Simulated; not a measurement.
GaSb (P6_3mc), random displacements

Method: DFT PBE, scalar-relativistic, plane waves, PAW. The runs took a 420 eV cutoff, a Γ-centred 12×12×8 mesh and Gaussian smearing (0.15 eV). No spin polarisation. Energies are free energies at this smearing, counted from the undisturbed cell; pressure is positive in compression.

Zero of the scan (relaxed at this level; this wurtzite form isn't the usual structure):

```xyz
4
Lattice="4.3798 0.0000 0.0000 -2.1899 3.7930 0.0000 0.0000 0.0000 7.2162" Properties=species:S:1:pos:R:3 pbc="T T T"
Ga    2.1899    1.2643    3.6107
Ga    0.0000    2.5287    0.0026
Sb    2.1899    1.2643    6.3109
Sb    0.0000    2.5287    2.7028
```

The atoms are displaced (Å, in the unstrained cell):

```csv
atom,ux,uy,uz
Ga1,-0.159,0.217,-0.044
Ga2,0.315,-0.003,0.105
Sb3,-0.235,-0.226,0.175
Sb4,0.078,0.012,-0.236
```

Strain (Voigt, engineering shear): (-0.0105, 0.0072, 0.0847, 0.1498, 0.0504, -0.0800).

Q: What are the energy change, the stress and the forces?

A: ΔE = 384.0 meV/atom; stress (xx, yy, zz, yz, xz, xy; compression positive) (1.27, 3.19, -1.09, -2.18, -0.13, -2.37) GPa.
```csv
atom,Fx (eV/Å),Fy,Fz
Ga1,0.86,-0.93,0.61
Ga2,-1.07,-1.02,-0.04
Sb3,1.11,1.04,-1.74
Sb4,-0.90,0.92,1.17
```

Cost: 1 run of about 4.3 core-minutes, on Intel Xeon Processor @ 2.70GHz (shared hosts).